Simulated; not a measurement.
**Cs₂ZnFeC₆N₆: what each run costs**

Cell: 16 atoms, space group Fm-3m, a = 7.391 Å, b = 7.391 Å, c = 7.391 Å, α = 60.00°, β = 60.00°, γ = 60.00°.

All runs are DFT with the program on 1 thread of Intel Xeon Platinum 8488C (Sapphire Rapids) (x86_64; 64 cores open to the job, memory cap 2.5 GiB, no GPU), a shared host.

(1) Rank the runs by wall time, shortest first.
A. single point, r2SCAN, collinear spin, 500 eV, 5×5×5 k-points, smearing 0.05 eV
B. single point, PBE, collinear spin, 420 eV, 5×5×5 k-points, smearing 0.05 eV
C. single point, PBE, collinear spin, 550 eV, 5×5×5 k-points, smearing 0.05 eV

Results:

(1) B (48 s, 1 GiB), C (75 s, 1.2 GiB), A (1.8 min, 1.7 GiB).
